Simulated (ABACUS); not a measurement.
# Ac under changes of volume

One of the cells (38.201 Å³/atom); the others are scaled copies at fixed shape and fractional positions:

```xyz
1
Lattice="0.0000 2.6731 2.6731 2.6731 0.0000 2.6731 2.6731 2.6731 0.0000" Properties=species:S:1:pos:R:3 pbc="T T T"
Ac    0.0000    0.0000    0.0000
```

```yaml
Program: ABACUS 3.10.1
Functional: PBE
Potentials_or_basis: PseudoDojo NC SR 0.4.1 PBE standard, unnamed-code NC actinides
Cutoff: 1361 eV
Density_cutoff: 5442 eV
Basis: DZP LCAO (the cutoffs set its grid)
k_mesh: 9 × 9 × 9
Occupations: fermi-dirac, width 0.05 eV
Spin: no spin polarisation
```

| volume (Å³/atom) | energy over the lowest point (meV/atom) | pressure (GPa) |
| --- | --- | --- |
| 35.953 | ? | ? |
| 36.702 | 115.33 | 8.0 |
| 37.451 | 80.41 | 7.1 |
| 38.201 | 49.76 | 6.2 |
| 38.950 | 23.07 | 5.4 |
| 39.699 | 0.00 | 4.6 |

**Question.** What does the run at 35.953 Å³/atom give?

**Answer.** Energy over the lowest point 155.22 meV/atom; pressure 9.0 GPa.

Worked out: A Birch-Murnaghan fit of order 3 (a polynomial in V^(-2/3)) to the other rows has no minimum within the range. It gives 154.94 meV/atom at 35.953 Å³/atom, against the run's 155.22, and -dE/dV = 9.0 GPa, against 9.0.

Energies are extrapolated to zero smearing.

Caveats: the atomic orbitals were generated for these runs and aren't a published set; the basis of atomic orbitals isn't converged, which shifts pressures, moduli and gaps.

Run times: 6 timed runs behind this (PBE equation of state) took 2.5 to 2.8 s of wall time each (median 2.6 s), on 4 MPI ranks of Intel Xeon 6975P-C (Granite Rapids). Launch command: `OMP_NUM_THREADS=1 mpirun -np 4 abacus > log`. The hosts were shared with other jobs.
